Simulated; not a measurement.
Here is a calculation.

File input.yaml:

```yaml
crystal:
  lattice:
    - [3.9924001523, 0.0, 0.0]
    - [-1.9962000762, 3.457519954, 0.0]
    - [0.0, 0.0, 7.03236271]
  atoms:
    - { symbol: Hf, position: [0.0, 0.0, 0.0] }
    - { symbol: Te, position: [0.6666666667, 0.3333333333, 0.75269935] }
    - { symbol: Te, position: [0.3333333333, 0.6666666667, 0.24730065] }
hamiltonian:
  xc: revpbe
  pseudopotentials: { kind: paw }
  dispersion: d3bj
kpoints:
  mp_grid: { grid: [8, 8, 4] }
scf:
  occupations: { method: fermi_dirac, width: 0.05 }
output:
  forces: true
  stress: true
  write_density: true
  write_potential: true
  elf: true
  volumetric_format: npy
relax:
  f_tol: 0.01
  max_steps: 40
  cell: { stress_tol: 0.05 }
```

Potentials or basis: built-in PAW.

Command:

```bash
$ dft run input.yaml --threads 2 --pin off --max-ram 5632MiB --backend cpu --events-out ev --progress --plain --runs-dir out
```

(1) Predict the space group after relaxing (to 0.05 Å).

(2) Estimate the relaxed cell.

(3) Predict the band gap on the k mesh.

(4) What does it give for the relaxed volume?

Answers

(1) P-3m1 (No. 164).

(2) a = 3.857 Å, b = 3.857 Å, c = 6.455 Å, α = 90.00°, β = 90.00°, γ = 120.00°.

(3) none (metal or under the smearing width).

(4) 27.72 Å³/atom.

Caveat: the PAW data sets come from PBE, with cores solved anew for the run's functional, which leaves a small shift of forces and pressure.

Cost: the revPBE+D3(BJ) cell relaxation behind this (3 atoms in its input) took 81 s on 2 threads of Intel Xeon at 2.5 GHz (Skylake/Cascade Lake), with a peak memory of 0.49 GiB. The host was shared, and the program was a development build.
